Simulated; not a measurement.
Hf on an In site in In2O3, calculated

Level of theory: PBE, collinear spin where a state has unpaired electrons to hold, scalar-relativistic; plane waves to 420 eV (PAW set soft_2), k-mesh 2×2×2 shifted by half a step.

The relaxed host crystal (Kohn–Sham gap 0.96 eV over the whole zone):

```yaml
crystal:
  lattice:
    - [2.78762, 1.60943, 4.91903]
    - [-2.78762, 1.60943, 4.91903]
    - [0.00000, -3.21886, 4.91903]
  atoms:
    - { symbol: In, position: [0.64280, 0.64280, 0.64280] }
    - { symbol: In, position: [0.85720, 0.85720, 0.85720] }
    - { symbol: In, position: [0.35720, 0.35720, 0.35720] }
    - { symbol: In, position: [0.14280, 0.14280, 0.14280] }
    - { symbol: O, position: [0.04657, 0.75000, 0.45343] }
    - { symbol: O, position: [0.75000, 0.45343, 0.04657] }
    - { symbol: O, position: [0.45343, 0.04657, 0.75000] }
    - { symbol: O, position: [0.95343, 0.25000, 0.54657] }
    - { symbol: O, position: [0.54657, 0.95343, 0.25000] }
    - { symbol: O, position: [0.25000, 0.54657, 0.95343] }
```

Supercell of 40 atoms, rows of the matrix [[-1,1,1],[1,-1,1],[1,1,-1]] times the cell vectors; Hf on an In site at (0.643, 0.643, 0.643) in fractions of the cell above. Atoms are relaxed at the host's cell; charged cells sit in a uniform background.

The defect was relaxed in the charges +1, 0. Distances from the Hf atom (Å), by shell of the perfect crystal:

| shell | perfect crystal | state A | state B |
| --- | --- | --- | --- |
| 3 O | 2.16 | 2.05 | 2.06 |
| 3 O | 2.29 | 2.20 | 2.20 |
| 1 In | 3.16 | 3.20 | 3.19 |
| 3 In | 3.30 | 3.32 | 3.32 |

| state | moment of the cell (μB) | moment on Hf (μB) | gap of the cell on the mesh (eV) | carriers |
| --- | --- | --- | --- | --- |
| A | 0.00 | 0.00 | 0.00 | in a band of the host or near its edge |
| B | 0.00 | 0.00 | 2.48 | none in the bands |

On this mesh the host's own supercell has a gap of 2.39 eV.

Question: Which state has which charge?

Answer: A has charge 0; B has charge +1.

At charge 0 a carrier lies in a band of the host or at its edge (levels aligned by the semicore states), so it isn't shown to be bound to the defect (semilocal functionals spread carriers too far and can miss a bound one), and no level is taken from that state.

No formation energy is given for the neutral state, since the neutral cell holds a carrier in a band.

No transition between neighbouring charges can be given. At the conduction band bottom the charges +1 and 0 tie once band filling is counted. Lowest charge for a Fermi level at the valence band top: +1, at mid gap: +1 (among the charges +1, 0). With the Fermi level at the valence band top the state +1 costs -7.08 eV, and -6.60 eV with the Fermi level at mid gap, which lies 0.48 eV above the valence band top; atoms are taken from and to the elements' standard states, where compounds of them would form first, so a negative cost isn't reached.

Caveats: at charge 0: net starting moment lost, the odd electron ends without a moment, so a state with one unpaired electron may lie lower; semilocal functionals make gaps too small, which shifts levels too; small supercell, so energies and levels can be off by tenths of an eV; the atoms kept the symmetry of the start, so a distorted state could lie lower.

Time and hardware: 6 of the runs behind this took 4.2 s to 2.6 min of wall time each (median 23 s), on 8 threads of Arm Neoverse V1. Among them: PBE single point (40 atoms), 4.2 s; PBE cell relaxation (10 atoms), 17 s; PBE relaxation (2 runs, 40 atoms), 30 s to 2.6 min each; PBE phonon run, 2.6 min. Launch command: `dft run input.yaml --threads 8 --pin off --max-ram 16384MiB --backend cpu --events-out ev --progress --plain --runs-dir out`. Each time covers all that its run computed. The machines were shared, so the times are rough. The program was a development build.
